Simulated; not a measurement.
Crystal: ScAs.

```
As Sc
1.0
     0.00000    2.73200    2.73200
     2.73200    0.00000    2.73200
     2.73200    2.73200    0.00000
As Sc
1 1
Direct
  0.50000 0.50000 0.50000
  0.00000 0.00000 0.00000
```

```yaml
Program: an electronic-structure code
Task: relaxation of cell and atoms
Functional: RPBE
Dispersion: D3(BJ)
Potentials_or_basis: all-electron LAPW, scalar-relativistic
Basis_error_allowed: 0.001 eV/atom
k_mesh: 8 × 8 × 8
Occupations: fermi-dirac, width 0.05 eV
Spin: no spin polarisation
```

At the start: volume 20.39 Å³/atom.

Problem. Where does the relaxation end?

Solution. Over 6 steps the energy falls by 279.4 meV/atom and the volume is 16.41 Å³/atom (-19.5 %); space group Fm-3m (No. 225, to 0.05 Å).

Step by step:
```tsv
step	energy change (eV)	largest force (eV/Å)	volume (Å³)
1	0.0000	0.0000	40.78
2	-0.5001	0.0000	35.10
3	-0.5504	0.0000	32.01
4	-0.5587	0.0000	32.90
5	-0.5588	0.0000	32.81
6	-0.5588	0.0000	32.81
```

Final structure:
```xyz
2
Lattice="0.0000 2.5411 2.5411 2.5411 0.0000 2.5411 2.5411 2.5411 0.0000" Properties=species:S:1:pos:R:3 pbc="T T T"
As    2.5411    2.5411    2.5411
Sc    0.0000    0.0000    0.0000
```

Caveat: the volume moved by over 15 %; the volume moved by -20 % from the deposited cell, more than functionals usually miss.

Cost: the RPBE+D3(BJ) cell relaxation behind this (2 atoms in its input) took 29 s of wall time on one thread of Arm Neoverse V1, with a peak memory of 0.29 GiB. Command: `dft run input.yaml --threads 1 --pin off --max-ram 3072MiB --backend cpu --events-out ev --progress --plain --runs-dir out`. The host was shared, so the time is rough. The program was a development build.
